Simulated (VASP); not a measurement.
Set up this calculation in VASP 6.6.1, as the native input.

```
Task                    : density of states
Functional              : PBE
Potentials or basis     : VASP PAW PBE potentials, release 64 (Rb_sv, Cl)
Cutoff                  : 520 eV
k mesh                  : 6 × 6 × 6
Occupations             : gaussian, width 0.02 eV
Spin                    : no spin polarisation
Dipole correction       : no
k mesh for the DOS      : 9 × 9 × 9
Occupations for the DOS : tetrahedron
Further INCAR settings  : ALGO = Fast; EDIFF = 1e-06
```

Crystal: RbCl.

```
Rb Cl
1.0
     3.99848    0.00000    0.00000
     0.00000    3.99848    0.00000
     0.00000    0.00000    3.99848
Rb Cl
1 1
Direct
  0.00000 0.00000 0.00000
  0.50000 0.50000 0.50000
```

Measurements of this composition are mostly on another form, of space group No. 225.

These files were run (other wordings do the same):

POSCAR

```
RbCl
1.0
    3.9984791272      0.0000000000      0.0000000000
    0.0000000000      3.9984791272      0.0000000000
    0.0000000000      0.0000000000      3.9984791272
Rb Cl
1 1
Direct
    0.0000000000      0.0000000000      0.0000000000
    0.5000000000      0.5000000000      0.5000000000
```

INCAR.step1

```
SYSTEM = RbCl
ALGO = Fast
EDIFF = 1E-6
ENCUT = 520
GGA = PE
ISIF = 2
ISMEAR = 0
LASPH = .True.
LCHARG = .True.
LREAL = .False.
LWAVE = .False.
NBANDS = 15
NELM = 60
PREC = Accurate
SIGMA = 0.02
```

KPOINTS.step1

```
k-points
0
Gamma
  6 6 6
  0 0 0
```

INCAR.step2

```
SYSTEM = RbCl
ALGO = Fast
EDIFF = 1E-6
ENCUT = 520
GGA = PE
ICHARG = 11
ISIF = 2
ISMEAR = -5
LASPH = .True.
LCHARG = .False.
LORBIT = 11
LREAL = .False.
LWAVE = .False.
NEDOS = 1001
NELM = 60
PREC = Accurate
SIGMA = 0.02
```

KPOINTS.step2

```
k-points
0
Gamma
  9 9 9
  0 0 0
```

Potentials or basis: VASP PAW PBE potentials, release 64 (Rb_sv, Cl).

The run is started by

```bash
$ cat potpaw_PBE.64/Rb_sv/POTCAR potpaw_PBE.64/Cl/POTCAR > POTCAR
$ cp INCAR.step1 INCAR
$ cp KPOINTS.step1 KPOINTS
$ mpirun -np 1 vasp_std > vasp.out
$ cp INCAR.step2 INCAR
$ cp KPOINTS.step2 KPOINTS
$ mpirun -np 1 vasp_std > vasp.out
```

It gave:

```json
{
 "Valence electrons inside the program's atomic spheres": "Rb 7.31; Cl 5.14"
}
```

Run time: 15 s on 1 thread of Intel(R) Xeon(R) 6975P-C (Granite Rapids), on a shared host, peak memory 0.16 GiB.
